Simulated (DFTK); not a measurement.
Na2S:

```xyz
3
Lattice="0.0000 3.2735 3.2735 3.2735 0.0000 3.2735 3.2735 3.2735 0.0000" Properties=species:S:1:pos:R:3 pbc="T T T"
S     0.0000    0.0000    0.0000
Na    4.9102    4.9102    4.9102
Na    1.6367    1.6367    1.6367
```

* Program: DFTK 0.8.2
* Task: single point
* Functional: PBEsol
* Potentials or basis: dojo.nc.sr.pbesol.v0_4_1.standard.upf (PBEsol)
* Cutoff: 1197 eV
* k mesh: 7 × 7 × 7
* Occupations: fermi-dirac, width 0.05 eV
* Spin: no spin polarisation

On this cell: pressure -0.6 GPa; largest force zero by symmetry; band gap on the k mesh 2.36 eV, direct.

The same run follows on a disturbed copy (atoms moved at random, drawn with an rms of 0.05 Å):

```
CELL_PARAMETERS angstrom
0.00000 3.27350 3.27350
3.27350 0.00000 3.27350
3.27350 3.27350 0.00000
ATOMIC_POSITIONS crystal
S 0.00245 0.99582 0.99954
Na 0.74286 0.74676 0.75882
Na 0.26369 0.24206 0.24239
```

Question: What changes?

Answer: The energy moves by +2.0 meV/atom; pressure -0.5 GPa; largest force 0.130 eV/Å; band gap on the k mesh 2.33 eV, direct.

Forces in eV/Å, atoms in the order of the input:
```
S   -0.004  0.016 -0.003
Na  -0.097  0.017  0.079
Na   0.102 -0.032 -0.074
```

Stress tensor (GPa, compression positive):
```
-0.53 -0.15 -0.04
-0.15 -0.54  0.19
-0.04  0.19 -0.53
```

Of two timed runs behind this (PBEsol single point; inputs of 3 atoms), the shorter needed 2.7 min of wall time and the longer 32 min, on one thread of Intel Xeon Platinum 8488C (Sapphire Rapids). Launch command: `julia --threads=1 run.jl`. The hosts were shared with other jobs, which can slow a run.
